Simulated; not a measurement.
Input and command of a calculation (plane waves; scalar-relativistic PAW potentials unless the input names others):

```yaml
crystal:
  lattice:
    - [4.5275367278, 0.0, 0.0]
    - [0.0, 7.844359144, 0.0]
    - [0.0, 0.0, 7.6274681057]
  atoms:
    - { symbol: In, position: [0.5, 0.1666875547, 0.5100432572] }
    - { symbol: In, position: [0.0, 0.3333124453, 0.0100432572] }
    - { symbol: In, position: [0.0, 0.6666875547, 0.5100432572] }
    - { symbol: In, position: [0.5, 0.8333124453, 0.0100432572] }
    - { symbol: Sb, position: [0.5, 0.1666215021, 0.1399567428] }
    - { symbol: Sb, position: [0.0, 0.3333784979, 0.6399567428] }
    - { symbol: Sb, position: [0.0, 0.6666215021, 0.1399567428] }
    - { symbol: Sb, position: [0.5, 0.8333784979, 0.6399567428] }
basis:
  ecutwfc: 420
kpoints:
  mp_grid: { grid: [8, 6, 6] }
hamiltonian:
  xc: pbesol
scf:
  occupations: { method: gaussian, width: 0.1 }
  mixing: { algorithm: anderson, beta: 1.5, ndim: 1, preconditioner: none }
  max_iter: 50
output:
  forces: true
  eigenvalues: true
  stress: true
```

```bash
dft run input.yaml --threads 1 --pin off --max-ram 2560MiB --backend cpu --events-out ev --progress --plain --runs-dir out
```

Problem. Will this input run?

Solution. The program refuses it, because of mixing far too strong (scf.mixing: not typed → {"algorithm": "anderson", "beta": 1.5, "ndim": 1, "preconditioner": "none"}). Without that key it is accepted.

Abridged log:
```
Error: invalid value for `scf.mixing.beta`: must be finite and in (0, 1]; got 1.5
```